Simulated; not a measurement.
LiVO2:

```
CELL_PARAMETERS angstrom
1.41865 0.81906 4.92447
-1.41865 0.81906 4.92447
0.00000 -1.63812 4.92447
ATOMIC_POSITIONS crystal
V 0.50000 0.50000 0.50000
O 0.75820 0.75820 0.75820
O 0.24180 0.24180 0.24180
Li 0.00000 0.00000 0.00000
```

Base run:

```yaml
Program: an electronic-structure code
Functional: PBEsol
Potentials_or_basis: all-electron LAPW, scalar-relativistic
Cutoff: 375 eV (chosen from the basis error)
Basis_error_allowed: 0.002 eV/atom
k_mesh: 11 × 11 × 11
Occupations: fermi-dirac, width 0.05 eV
Spin: collinear spin, ferromagnetic start
Starting_moments: "[2.0, 0.0, 0.0, 0.0] μB"
```

Its results: pressure -1.1 GPa; net moment 0.00 μB per cell; largest force 1.148 eV/Å.

Question: The run is repeated on the same cell with these changes: functional from PBEsol to LDA. What comes out?

Answer: Pressure -7.7 GPa; net moment 0.00 μB per cell; largest force 0.892 eV/Å.

LDA binds more tightly than PBEsol, so the same cell stands under less pressure.

Caveats: the starting moments weren't kept; forces of over 1 eV/Å show positions far from the minimum, so gaps and moduli don't describe the material at rest (some runs).

Wall-clock times with 4 atoms in the input: LDA band structure, 84 s; PBEsol band structure, 1.9 min. They ran on 4 threads of Arm Neoverse V2. Each time covers all that its run computed. The hosts were shared, so the times are rough. The program was a development build.
